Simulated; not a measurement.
# One structure, 3 elements: NiSb, SbPd, SbPt

Plane-wave DFT with scalar-relativistic PAW potentials, cutoff 420 eV, Γ-centred meshes chosen by cell and gap, Gaussian smearing with energies taken to zero width. Every cell was relaxed (cell and atoms) in a run of its own, within the symmetry of its start. Functional: PBEsol.

All members share space group P6_3/mmc and the same sites; only the element on one set of sites changes (Ni, Pd, Pt). Members needn't be the stable form of their composition. Energies over the elements, where given, are against the elements' standard states in the same functional (H₂, N₂, O₂ and halogens uncorrected, Hg as a solid). The first member:

Space group P6_3/mmc (No. 194). a = 3.916 Å, b = 3.916 Å, c = 5.070 Å, α = 90.00°, β = 90.00°, γ = 120.00°
| atom | site | symmetry | x | y | z |
| --- | --- | --- | --- | --- | --- |
| Ni | 2a | -3m. | 0.0000 | 0.0000 | 0.0000 |
| Sb | 2c | -6m2 | 0.3333 | 0.6667 | 0.2500 |

| compound | V (Å³/atom) | a (Å) | c (Å) | energy over elements (eV/atom) |
| --- | --- | --- | --- | --- |
| NiSb | 16.83 | 3.916 | 5.070 | -0.311 |
| SbPt | 20.60 | 4.171 | 5.469 | -0.412 |

Q: Predict the member with Pd.

A: V (Å³/atom) 20.16, a (Å) 4.088, c (Å) 5.572, energy over elements (eV/atom) -0.457. Interpolating linearly in period between Ni and Pt would give 18.71 Å³/atom (7.2 % too small), with -0.361 eV/atom over the elements. Over the whole series the volume grows at each step down the group; all are metallic on the mesh; binding against the elements is strongest for Pd. Pt is hardly larger than Pd here (20.60 against 20.16 Å³/atom), as one expects from the lanthanide contraction and relativistic shrinking of 6s.

Spin-orbit coupling is left out, which matters for the bands of heavy elements. Spin polarisation was left out, and a magnetic state may lie lower.

Timing: 7 timed runs behind this needed 1.6 to 85 s of wall time each (median 17 s), on 1 to 4 threads of various Arm Neoverse and Intel Xeon processors (where recorded). Launch command of the longest: `dft run input.yaml --threads 1 --pin off --max-ram 2560MiB --backend cpu --events-out ev --progress --plain --runs-dir out`. Some hosts were shared, and the program was a development build.
